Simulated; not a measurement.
Input and command of a calculation (plane waves; scalar-relativistic PAW potentials unless the input names others):

```yaml
crystal:
  lattice:
    - [3.7024825959, 0.0, 0.0]
    - [-1.8512412979, 3.2064439851, 0.0]
    - [0.0, 0.0, 13.5522286169]
  atoms:
    - { symbol: Sn, position: [0.3333333333, 0.6666666667, 0.6250008801] }
    - { symbol: Sn, position: [0.6666666667, 0.3333333333, 0.1250008801] }
    - { symbol: S, position: [0.6666666667, 0.3333333333, 0.7340109398] }
    - { symbol: S, position: [0.3333333333, 0.6666666667, 0.2340109398] }
    - { symbol: S, position: [0.0, 0.0, 0.0159901802] }
    - { symbol: S, position: [0.0, 0.0, 0.5159901802] }
basis:
  ecutwfc: 420
kpoints:
  mp_grid: { grid: [12, 12, 2] }
hamiltonian:
  xc: pbe
scf:
  occupations: { method: methfessel_paxton, width: 2.0 }
  max_iter: 75
output:
  forces: true
  eigenvalues: true
  stress: true
```

```bash
dft run input.yaml --threads 1 --pin off --max-ram 2560MiB --backend cpu --events-out ev --progress --plain --runs-dir out
```

Abridged log:
```
Basis set: ecut = 420 eV, 3165 PW (Γ), exchange–correlation on 50×50×192 points (8 copies of the dense FFT grid, shifted against one another)
Bands: 48, of which v1, the nominal top of the filled ones, is band 26 counted from 1 (25 counted from 0)
Symmetry: 12 space group operations
k-points: 38 of 288
SCF iter   1: F=—  HF=-15658.176124 eV  |F-HF|=—  |Δ(HF+E_count)|=         —  Δρ=2.19e-3  dr2=1.18e-2  ethr=1.77e-3  ⟨swp⟩=9.3  Hψ=10567  notcnv=0
SCF iter   2: F=—  HF=-15658.174604 eV  |F-HF|=—  |Δ(HF+E_count)|=   1.52e-3  S|Δr|=    0.00e0  Δρ=1.02e-3  dr2=2.23e-3  ethr=2.26e-5  ⟨swp⟩=2.0  Hψ=2805  notcnv=0
SCF iter   3: F=—  HF=-15658.173870 eV  |F-HF|=—  |Δ(HF+E_count)|=   7.33e-4  S|Δr|=    0.00e0  Δρ=1.27e-4  dr2=3.53e-5  ethr=4.30e-6  ⟨swp⟩=3.0  Hψ=2951  notcnv=0
SCF iter   4: F=—  HF=-15658.173685 eV  |F-HF|=—  |Δ(HF+E_count)|=   1.85e-4  S|Δr|=    0.00e0  Δρ=2.45e-5  dr2=1.41e-6  ethr=6.78e-8  ⟨swp⟩=2.1  Hψ=3078  notcnv=0
SCF iter   5: F=—  HF=-15658.173685 eV  |F-HF|=—  |Δ(HF+E_count)|=   1.64e-7  S|Δr|=    0.00e0  Δρ=9.63e-6  dr2=2.89e-7  ethr=1.92e-10  ⟨swp⟩=10.4  Hψ=9157  notcnv=0
SCF iter   6: F=-15658.173685 eV  HF=-15658.173685 eV  |F-HF|=7.15e-10  |Δ(HF+E_count)|=   6.59e-8  S|Δr|=    0.00e0  Δρ=2.21e-6  dr2=7.02e-9  ethr=1.92e-10  ⟨swp⟩=4.0  Hψ=4635  notcnv=0
SCF 1 converged in 6 iterations: F = -15658.173685 eV  dr2 = 7.02e-9
SCF converged after 6 iterations
Stability not checked: this state was not tested for a lower state beside it, because cold or Methfessel-Paxton smearing, or corrected tetrahedra, fill the levels in a way that the test cannot read (fill_not_monotonic; see scf.lower_state_search)
Free energy (F): -15658.173685 eV
Harris-Foulkes:  -15658.173685 eV  (|F-HF|=7.15e-10)
Internal energy: -15659.112412 eV  (E = F + TS)
E sigma→0 (E₀):  -15658.408367 eV
Entropy (-TS):   0.938727 eV (156.455 meV/atom)
Fermi energy:    5.247433 eV
Step filling:    the computed levels leave a gap of 1.5047 eV = 0.8 smearing widths at the electron count; against every level under it full and every level over it empty, smearing changes F+E_penalty+E_count by +798.088 meV and its σ→0 estimate by +563.407 meV
--- Forces (eV/Å), atoms counted from 1 ---
  atom   1  Sn     0.00000000     0.00000000    -0.00045300
  atom   2  Sn     0.00000000     0.00000000    -0.00045300
  atom   3  S      0.00000000     0.00000000     0.02269293
  atom   4  S      0.00000000     0.00000000     0.02269293
  atom   5  S      0.00000000     0.00000000    -0.02224585
  atom   6  S      0.00000000     0.00000000    -0.02224585
--- Stress (GPa, compression-positive) ---
        0.117724       0.000000       0.000000
        0.000000       0.117724       0.000000
        0.000000       0.000000       0.075244
  P = ⅓ Tr σ = 0.1036 GPa (1.036 kbar)
```

Q: What should be changed?

A: The fault is a smearing of electronvolts (scf.occupations: {"method": "gaussian", "width": 0.02} → {"method": "methfessel_paxton", "width": 2.0}, the first being the value of the sound run). Setting it back cures it. The run converged all the same, with an energy at zero smearing 93.40 meV/atom above the reference's, pressure 0.10 GPa, largest force 0.023 eV/Å, gap on the mesh 1.50 eV, so convergence alone doesn't show that an input is right. A reference run on usual settings, whose relaxation ended at this geometry, converged, and the end of its own relaxation has pressure 0.07 GPa, largest force 0.003 eV/Å, gap on the mesh 1.49 eV.

The run took 8.2 s on 1 thread of AMD EPYC 9R45 96-Core Processor (Zen 5), with other jobs on the host, peak memory 0.55 GiB.